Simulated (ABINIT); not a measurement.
# Nb (Im-3m) in ABINIT: a series of runs

One crystal, Nb, is run at these levels: LDA, r2SCAN, WC, PBEsol; tasks: equation of state, band structure.

Everything below comes from runs of ABINIT 10.8.3 (patched build). Logs are shortened: lines on timing, memory, paths and dates and some standing lists are left out, and cuts for length are marked. The log counts tension as positive stress, the text compression.

**The experiment to reproduce.**

“Pressure effects on the electronic structure and superconductivity of (TaNb)0.67(HfZrTi)0.33 high entropy alloy”, 2019, arxiv:1910.08312 quotes, for a bulk crystal of Nb: bulk modulus 169 GPa.

How close the calculation comes is told below.

**1. The crystal as given**

It takes space group Im-3m (No. 229, cubic). Conventional cell: a = 3.328 Å, b = 3.328 Å, c = 3.328 Å, α = 90.00°, β = 90.00°, γ = 90.00°. Nb (site symmetry m-3m) has 8 Nb at 2.88 Å as nearest neighbours.

**2. Equation of state, LDA**

run.abi reads:

```
# Datasets: one volume each
ndtset 7
getwfk -1
scalecart1 3*0.9795861087
scalecart2 3*0.9864848297
scalecart3 3*0.9932883884
scalecart4 3*1.0000000000
scalecart5 3*1.0066227096
scalecart6 3*1.0131594038
scalecart7 3*1.0196128224

# Pseudopotentials
pp_dirpath "./"
pseudos "Nb.LDA_PW-JTH.xml"

# Structure
acell 3*1.0
rprim
    -3.1444097851     3.1444097851     3.1444097851
     3.1444097851    -3.1444097851     3.1444097851
     3.1444097851     3.1444097851    -3.1444097851
ntypat 1
znucl 41
natom 1
typat 1
xred
     0.0000000000     0.0000000000     0.0000000000

# Plane-wave basis
ecut 15.0
pawecutdg 30.0

# k points
kptopt 1
ngkpt 11 11 11
nshiftk 1
shiftk 0.0 0.0 0.0

# Exchange and correlation
ixc 7

# Bands and occupations
nband 11
occopt 3
tsmear 0.05 eV

# SCF cycle
nstep 100
tolvrs 1.0e-9

# Output
iomode 3
prtwf 1
prtden 0
prteig 0
prtebands 0
enunit 2
```

Potentials or basis: JTH PAW LDA v2.0.

The run is started by

```bash
abinit run.abi > log 2>&1
```

run.abo:

```text
.Version 10.8.3 of ABINIT
 DATASET    1 : space group Im -3 m (#229); Bravais cI (body-center cubic)
================================================================================
 Values of the parameters that define the memory need for DATASET  1.
     intxc =       0    ionmov =       0      iscf =      17    lmnmax =      18
     lnmax =       6     mgfft =      20  mpssoang =       3    mqgrid =    3001
     natom =       1  nloc_mem =       2    nspden =       1   nspinor =       1
    nsppol =       1      nsym =      48    n1xccc =       1    ntypat =       1
    occopt =       3   xclevel =       1
       mpw =         335          nfft =        8000          nkpt =          56
 PAW method is used; the additional fine FFT grid is defined by:
   mgfftf=        30    nfftf =     27000
================================================================================
================================================================================
[... 71 lines left out ...]
 DATASET    7 : space group Im -3 m (#229); Bravais cI (body-center cubic)
================================================================================
 Values of the parameters that define the memory need for DATASET  7.
     intxc =       0    ionmov =       0      iscf =      17    lmnmax =      18
     lnmax =       6     mgfft =      20  mpssoang =       3    mqgrid =    3001
     natom =       1  nloc_mem =       2    nspden =       1   nspinor =       1
    nsppol =       1      nsym =      48    n1xccc =       1    ntypat =       1
    occopt =       3   xclevel =       1
       mpw =         374          nfft =        8000          nkpt =          56
 PAW method is used; the additional fine FFT grid is defined by:
   mgfftf=        30    nfftf =     27000
================================================================================
================================================================================

--------------------------------------------------------------------------------
------------- Echo of variables that govern the present computation ------------
--------------------------------------------------------------------------------
 -outvars: echo values of preprocessed input variables --------
            acell      1.0000000000E+00  1.0000000000E+00  1.0000000000E+00 Bohr
              amu      9.29063800E+01
             ecut      1.50000000E+01 Hartree
           enunit           2
           getwfk          -1
                       outvar_i_n : Printing only first  50 k-points.
              ixc           7
           jdtset        1    2    3    4    5    6    7
                       outvar_i_n : Printing only first  50 k-points.
         kptrlatt       11    0    0      0   11    0      0    0   11
          kptrlen1     5.86860757E+01
[... 38 lines left out ...]
                       3.1857883432E+00  3.1857883432E+00 -3.1857883432E+00
            rprim7    -3.2060805358E+00  3.2060805358E+00  3.2060805358E+00
                       3.2060805358E+00 -3.2060805358E+00  3.2060805358E+00
                       3.2060805358E+00  3.2060805358E+00 -3.2060805358E+00
          spgroup         229
           tolvrs      1.00000000E-09
           tsmear      1.83746611E-03 Hartree
            typat      1
           useylm           1
                       outvars : Printing only first  50 k-points.
            znucl       41.00000

================================================================================

 chkinp: Checking input parameters for consistency, jdtset=   1.

 chkinp: Checking input parameters for consistency, jdtset=   2.
[... 43 lines left out ...]
 getcut : COMMENT -
  Note that boxcut > 2.2 ; recall that boxcut=Gcut(box)/Gcut(sphere) = 2
  is sufficient for exact treatment of convolution.
  Such a large boxcut is a waste : you could raise ecut
  e.g. ecut=   39.009241 Hartrees makes boxcut=2

--- Pseudopotential description ------------------------------------------------
- pspini: atom type   1  psp file is ./Nb.LDA_PW-JTH.xml
 Pseudopotential format is: paw10
 basis_size (lnmax)=  6 (lmn_size= 18), orbitals=   0   0   1   1   2   2
 Spheres core radius: rc_sph= 2.22094190
 Shapefunction is BESSEL type: shapef(r,l)=aa(1,l)*jl(q(1,l)*r)+aa(2,l)*jl(q(2,l)*r)
 Radius for shape functions =  1.90969629
 Compensation charge density is not taken into account in XC energy/potential

   2.00986716E+02                                ecore*ucvol(ha*bohr**3)
--------------------------------------------------------------------------------

[... 1255 lines left out ...]
-Cartesian components of stress tensor (GPa)         [Pressure= -2.0442E+01 GPa]
- sigma(1 1)=  2.04424096E+01  sigma(3 2)=  0.00000000E+00
- sigma(2 2)=  2.04424096E+01  sigma(3 1)=  0.00000000E+00
- sigma(3 3)=  2.04424096E+01  sigma(2 1)=  0.00000000E+00

== END DATASET(S) ==============================================================
================================================================================

 -outvars: echo values of variables after computation  --------
            acell      1.0000000000E+00  1.0000000000E+00  1.0000000000E+00 Bohr
           etotal1    -5.7723053159E+01
           etotal2    -5.7722782878E+01
           etotal3    -5.7722201757E+01
           etotal4    -5.7721355806E+01
           etotal5    -5.7720254770E+01
           etotal6    -5.7718924581E+01
           etotal7    -5.7717389063E+01
            fcart1    -0.0000000000E+00 -0.0000000000E+00 -0.0000000000E+00
            fcart2    -0.0000000000E+00 -0.0000000000E+00 -0.0000000000E+00
            fcart3    -0.0000000000E+00 -0.0000000000E+00 -0.0000000000E+00
            fcart4    -0.0000000000E+00 -0.0000000000E+00 -0.0000000000E+00
            fcart5    -0.0000000000E+00 -0.0000000000E+00 -0.0000000000E+00
            fcart6    -0.0000000000E+00 -0.0000000000E+00 -0.0000000000E+00
            fcart7    -0.0000000000E+00 -0.0000000000E+00 -0.0000000000E+00
            rprim1    -3.0802201455E+00  3.0802201455E+00  3.0802201455E+00
                       3.0802201455E+00 -3.0802201455E+00  3.0802201455E+00
                       3.0802201455E+00  3.0802201455E+00 -3.0802201455E+00
[... 17 lines left out ...]
                       3.2060805358E+00  3.2060805358E+00 -3.2060805358E+00
           strten1     9.3458148246E-05  9.3458148246E-05  9.3458148246E-05
                       0.0000000000E+00  0.0000000000E+00  0.0000000000E+00
           strten2     2.1663156675E-04  2.1663156675E-04  2.1663156675E-04
                       0.0000000000E+00  0.0000000000E+00  0.0000000000E+00
           strten3     3.3057952035E-04  3.3057952035E-04  3.3057952035E-04
                       0.0000000000E+00  0.0000000000E+00  0.0000000000E+00
           strten4     4.3463320251E-04  4.3463320251E-04  4.3463320251E-04
                       0.0000000000E+00  0.0000000000E+00  0.0000000000E+00
           strten5     5.2991360842E-04  5.2991360842E-04  5.2991360842E-04
                       0.0000000000E+00  0.0000000000E+00  0.0000000000E+00
           strten6     6.1653425166E-04  6.1653425166E-04  6.1653425166E-04
                       0.0000000000E+00  0.0000000000E+00  0.0000000000E+00
           strten7     6.9482337848E-04  6.9482337848E-04  6.9482337848E-04
                       0.0000000000E+00  0.0000000000E+00  0.0000000000E+00
 Calculation completed.
```

It took 40 s on 1 thread of Intel Xeon Platinum 8259CL at 2.50GHz (Skylake/Cascade Lake), shared host; peak memory 0.11 GiB.

Results:

- Equilibrium volume: 17.20 Å³/atom (rough: see the caveat)
- Bulk modulus: 189 GPa (rough)

Energy against volume, from the lowest point:
| volume (Å³/atom) | energy (meV/atom) |
| --- | --- |
| 17.322 | 0.00 |
| 17.691 | 7.35 |
| 18.060 | 23.17 |
| 18.428 | 46.19 |
| 18.797 | 76.15 |
| 19.165 | 112.34 |
| 19.534 | 154.13 |

Caveat: the cutoff is too short for stress, so the log's stress isn't used; pressures at fixed basis lie under the slope of the energies; the minimum lies near or beyond the end of the volumes run.

**3. Equation of state, r2SCAN**

Edit run.abi of step 2 so:

```diff
@@ -13,3 +13,3 @@
 pp_dirpath "./"
-pseudos "Nb.LDA_PW-JTH.xml"
+pseudos "Nb.GGA_PBE-JTH.xml"
 
@@ -29,4 +29,4 @@
 # Plane-wave basis
-ecut 15.0
-pawecutdg 30.0
+ecut 12.0
+pawecutdg 24.0
 
@@ -39,3 +39,5 @@
 # Exchange and correlation
-ixc 7
+ixc -497498
+usekden 1
+pawxcdev 0
 
@@ -48,3 +50,3 @@
 nstep 100
-tolvrs 1.0e-9
+tolvrs 1.0e-7
```

Potentials or basis: JTH PAW PBE v2.0.

The run is started by

```bash
abinit run.abi > log 2>&1
```

It took 2.3 min on 1 thread of Intel Xeon Platinum 8259CL at 2.50GHz (Skylake/Cascade Lake), shared host; peak memory 0.13 GiB.

Results (log left out):

```yaml
Equilibrium_volume: "18.12 Å³/atom (rough: see the caveat)"
Bulk_modulus: 178 GPa (rough)
```

Energy against volume, from the lowest point:
| volume (Å³/atom) | energy (meV/atom) |
| --- | --- |
| 17.322 | 21.44 |
| 17.691 | 7.25 |
| 18.060 | 0.00 |
| 18.428 | 3.18 |
| 18.797 | 14.41 |
| 19.165 | 30.90 |
| 19.534 | 55.34 |

Caveat: the cutoff is too short for stress, so the log's stress isn't used; pressures at fixed basis lie under the slope of the energies; the fit is doubtful: noisy points or a state that changes with volume; the PAW data sets were made with another functional, which shifts forces and pressure a little.

[end of part 1 of 2]
